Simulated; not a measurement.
Molecular dynamics on a 1×1×2 supercell (14 atoms) of K₂PtCl₄ (P4/mmm), relaxed with r2SCAN. Forces come from PBE in a plane-wave code: Langevin thermostat and barostat (NPT), 300 K, steps of 1 fs. Spin polarisation is off, nuclei are classical, and the run is far too short for thermal averages.

```yaml
crystal:
  lattice:
    - [7.027675819, 0.0, 0.0]
    - [0.0, 7.027675819, 0.0]
    - [0.0, 0.0, 8.2686668945]
  atoms:
    - { symbol: K, position: [0.0, 0.5, 0.25] }
    - { symbol: K, position: [0.5, 0.0, 0.25] }
    - { symbol: Pt, position: [0.0, 0.0, 0.0] }
    - { symbol: Cl, position: [0.2329209541, 0.2329209541, 0.0] }
    - { symbol: Cl, position: [0.7670790459, 0.2329209541, 0.0] }
    - { symbol: Cl, position: [0.7670790459, 0.7670790459, 0.0] }
    - { symbol: Cl, position: [0.2329209541, 0.7670790459, 0.0] }
    - { symbol: K, position: [0.0, 0.5, 0.75] }
    - { symbol: K, position: [0.5, 0.0, 0.75] }
    - { symbol: Pt, position: [0.0, 0.0, 0.5] }
    - { symbol: Cl, position: [0.2329209541, 0.2329209541, 0.5] }
    - { symbol: Cl, position: [0.7670790459, 0.2329209541, 0.5] }
    - { symbol: Cl, position: [0.7670790459, 0.7670790459, 0.5] }
    - { symbol: Cl, position: [0.2329209541, 0.7670790459, 0.5] }
kpoints:
  mp_grid: { grid: [2, 2, 2] }
hamiltonian:
  xc: pbe
scf:
  occupations: { method: fermi_dirac, width: 0.026 }
md:
  ensemble: npt_langevin
  temperature: 300
  timestep: 1.0
  n_steps: 40
  initial_velocities: maxwell_boltzmann
  seed: 1027
```

Run as `dft run input.yaml --threads 4 --pin off --max-ram 4608MiB --backend cpu --events-out ev --progress --plain --runs-dir out`.

**Question.** What wall time did it need on 4 threads of Arm Neoverse N1 (shared host), load about 0.9 per core, and what peak of host memory did it reach?

**Answer.** About 3.9 min, with a peak of 1.3 GiB.

**Question.** How do temperature and energy develop?

**Answer.** The temperature starts at 279 K, is lowest at step 30 (240 K, 30 fs) and ends at 335 K.
```
step  t (fs)  T (K)  free energy F from step 0 (meV/atom)  kinetic energy (meV/atom)  pressure (GPa)  volume (Å³/atom)  largest force (eV/Å)
   0       0    279                                   0.0                       36.0            1.21             29.17                  0.10
   1       1    289                                   0.0                       37.3            1.19             29.17                  0.13
   2       2    290                                  -0.1                       37.4            1.16             29.19                  0.15
   3       3    294                                  -0.1                       38.0            1.13             29.21                  0.17
   4       4    300                                  -0.2                       38.8            1.08             29.24                  0.19
   5       5    307                                  -0.2                       39.6            1.01             29.29                  0.20
   6       6    306                                  -0.3                       39.5            0.93             29.35                  0.24
   7       7    301                                  -0.3                       38.9            0.84             29.41                  0.28
   8       8    318                                  -0.2                       41.1            0.74             29.49                  0.32
   9       9    314                                  -0.1                       40.6            0.62             29.58                  0.35
  10      10    327                                   0.0                       42.3            0.50             29.68                  0.37
  11      11    299                                   0.2                       38.7            0.36             29.80                  0.39
  12      12    300                                   0.6                       38.8            0.22             29.92                  0.44
  13      13    284                                   1.0                       36.7            0.07             30.05                  0.50
  14      14    291                                   1.6                       37.6           -0.08             30.18                  0.56
  15      15    278                                   2.3                       36.0           -0.21             30.31                  0.60
  16      16    285                                   3.1                       36.9           -0.32             30.42                  0.64
  17      17    291                                   3.9                       37.6           -0.43             30.54                  0.68
  18      18    283                                   4.8                       36.6           -0.54             30.65                  0.71
  19      19    274                                   5.8                       35.4           -0.64             30.75                  0.74
  20      20    272                                   6.7                       35.1           -0.73             30.86                  0.77
  21      21    264                                   7.7                       34.1           -0.82             30.96                  0.80
  22      22    269                                   8.6                       34.8           -0.88             31.06                  0.82
  23      23    268                                   9.5                       34.6           -0.94             31.14                  0.85
  24      24    280                                  10.5                       36.2           -0.98             31.23                  0.87
  25      25    291                                  11.4                       37.6           -1.03             31.30                  0.89
  26      26    301                                  12.2                       38.9           -1.05             31.36                  0.91
  27      27    296                                  13.0                       38.3           -1.07             31.41                  0.92
  28      28    269                                  13.6                       34.7           -1.09             31.44                  0.94
  29      29    247                                  14.0                       32.0           -1.09             31.46                  0.94
  30      30    240                                  14.4                       31.0           -1.08             31.47                  0.95
  31      31    245                                  14.9                       31.7           -1.06             31.49                  0.96
  32      32    268                                  15.4                       34.6           -1.03             31.50                  0.97
  33      33    271                                  15.8                       35.1           -1.00             31.51                  0.97
  34      34    281                                  16.2                       36.3           -0.97             31.50                  0.96
  35      35    300                                  16.5                       38.8           -0.92             31.50                  0.96
  36      36    302                                  16.8                       39.1           -0.86             31.48                  0.96
  37      37    296                                  17.0                       38.2           -0.80             31.45                  0.95
  38      38    318                                  17.1                       41.1           -0.71             31.42                  0.93
  39      39    332                                  17.2                       42.9           -0.62             31.39                  0.92
  40      40    335                                  17.2                       43.3           -0.53             31.35                  0.89
```

Positions (Å) and forces (eV/Å) at step 40:
```
cell (Å): 7.199 0.000 0.000; 0.000 7.199 0.000; 0.000 0.000 8.470
K    0.082   3.905   2.296     0.032  -0.362  -0.340
K    3.511  -0.035   1.953     0.048   0.089   0.270
Pt   0.033   0.007  -0.026     0.610   0.428  -0.008
Cl   1.801   1.675  -0.157    -0.698  -0.523   0.201
Cl   5.552   1.664   0.037     0.431  -0.244  -0.034
Cl   5.548   5.627   0.057     0.172  -0.137  -0.067
Cl   1.725   5.513  -0.018    -0.565   0.339  -0.071
K   -0.016   3.368   6.437    -0.051   0.194  -0.104
K    3.613  -0.036   6.366     0.059   0.004  -0.160
Pt  -0.037   0.016   4.263    -0.330  -0.390  -0.333
Cl   1.586   1.697   4.256    -0.156  -0.186   0.001
Cl   5.456   1.600   4.106     0.144  -0.066   0.141
Cl   5.558   5.431   4.136     0.137   0.707   0.353
Cl   1.623   5.586   4.310     0.164   0.147   0.151
```
